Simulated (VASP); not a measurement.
The system is Cu2O (Cuprite).

```
Cu O
1.0
     4.26000    0.00000    0.00000
     0.00000    4.26000    0.00000
     0.00000    0.00000    4.26000
Cu O
4 2
Cartesian
  3.1950 1.0650 3.1950
  3.1950 3.1950 1.0650
  1.0650 3.1950 3.1950
  1.0650 1.0650 1.0650
  2.1300 2.1300 2.1300
  0.0000 0.0000 0.0000
```

| Quantity | Value |
| --- | --- |
| Program | VASP 6.6.1 |
| Task | relaxation of cell and atoms |
| Functional | RPBE |
| Dispersion | D3(BJ) |
| Potentials or basis | VASP PAW PBE potentials, release 64 (Cu, O) |
| Cutoff | 600 eV |
| k mesh | 6 × 6 × 6 |
| Occupations | fermi-dirac, width 0.05 eV |
| Spin | no spin polarisation |

At the start: pressure -13.5 GPa; volume 12.88 Å³/atom.

Where does the relaxation end?

Over 3 steps the energy falls by 59.4 meV/atom and the volume is 11.61 Å³/atom (-9.9 %); space group Pn-3m (No. 224, to 0.05 Å).

Step by step:
```tsv
step	energy change (eV)	largest force (eV/Å)	pressure (GPa)	volume (Å³)
1	0.0000	0.0000	-13.49	77.31
2	-0.2324	0.0000	10.89	65.79
3	-0.3567	0.0000	-0.07	69.68
```

Final structure:
```
Cu O
1.0
     4.11504    0.00000    0.00000
     0.00000    4.11504    0.00000
     0.00000    0.00000    4.11504
Cu O
4 2
Direct
  0.75000 0.25000 0.75000
  0.75000 0.75000 0.25000
  0.25000 0.75000 0.75000
  0.25000 0.25000 0.25000
  0.50000 0.50000 0.50000
  0.00000 0.00000 0.00000
```

Caveat: the PAW data sets were made with another functional, which shifts forces and pressure a little.

Timing: the RPBE+D3(BJ) cell relaxation behind this (6 atoms in its input) took 2.6 min (wall time) on one MPI rank of Intel Xeon Platinum 8488C (Sapphire Rapids). Launch command: `mpirun -np 1 vasp_std > vasp.out`. The host was shared with other jobs, which can slow a run.
